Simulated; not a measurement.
CuPd:

```
Pd Cu
1.0
     1.51733   -2.19697    0.00000
     1.51733    2.19697    0.00000
     0.00000    0.00000    4.18800
Pd Cu
1 1
Direct
  0.50000 0.50000 0.50000
  0.00000 0.00000 0.00000
```

The cell comes from a database or a generator and needn't be the stable form of this composition.

* Program: an electronic-structure code
* Task: single point
* Functional: PBEsol
* Potentials or basis: all-electron LAPW, scalar-relativistic
* Cutoff: 297 eV (chosen from the basis error)
* Basis error allowed: 0.001 eV/atom
* k mesh: 11 × 11 × 7
* Occupations: fermi-dirac, width 0.05 eV
* Spin: no spin polarisation

On this cell: pressure -8.5 GPa; largest force under 0.003 eV/Å; band gap on the k mesh none (metal or under the smearing width).

The same run follows on a disturbed copy (atoms moved at random, drawn with an rms of 0.05 Å):

```xyz
2
Lattice="1.5173 -2.1970 0.0000 1.5173 2.1970 0.0000 0.0000 0.0000 4.1880" Properties=species:S:1:pos:R:3 pbc="T T T"
Pd    1.4962   -0.0181    2.0930
Cu    0.0474    0.0556    0.0285
```

**Question.** What changes?

**Answer.** The energy (extrapolated to zero smearing) moves by +5.0 meV/atom; pressure -8.2 GPa; largest force 0.314 eV/Å; band gap on the k mesh none (metal or under the smearing width).

Forces in eV/Å, atoms in the order of the input:
```
Pd   0.233 -0.026  0.208
Cu  -0.233  0.026 -0.208
```

Stress tensor (GPa, compression positive):
```
-8.31 -0.08  0.33
-0.08 -8.68 -0.02
 0.33 -0.02 -7.60
```

Run times: of two timed runs behind this (PBEsol single point; inputs of 2 atoms), the shorter needed 43 s of wall time and the longer 3.8 min, on one thread of Arm Neoverse V1. Launch command: `dft run input.yaml --threads 1 --pin off --max-ram 3072MiB --backend cpu --events-out ev --progress --plain --runs-dir out`. The hosts were shared, so the times are rough. The program was a development build.
